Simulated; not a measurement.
CaSi2:

```
Ca Si
1.0
     1.91913    1.10801    5.27851
    -1.91913    1.10801    5.27851
     0.00000   -2.21602    5.27851
Ca Si
1 2
Cartesian
  0.0000 0.0000 0.0000
  0.0000 0.0000 3.1171
  0.0000 0.0000 12.7185
```

The cell is a database's computed one.

Program: an electronic-structure code. Alike in all runs: potentials or basis built-in PAW; no spin polarisation; cell as given; k mesh 8 × 8 × 8. Hardware: 2 threads of Intel(R) Xeon(R) Platinum 8259CL CPU @ 2.50GHz (Skylake/Cascade Lake), on a shared host.

**Question.** Order these runs on this cell by their wall time, lowest first.
A. task band structure; level BLYP; cutoff (eV) 420; smearing fermi-dirac 0.05 eV; points for each segment of the path 14
B. task single point; level PBE; cutoff (eV) 420; smearing gaussian 0.026 eV
C. task band structure; level r2SCAN; cutoff (eV) 500; smearing fermi-dirac 0.05 eV; points for each segment of the path 14

**Answer.** B (1.7 s), A (3.4 s), C (7 s).
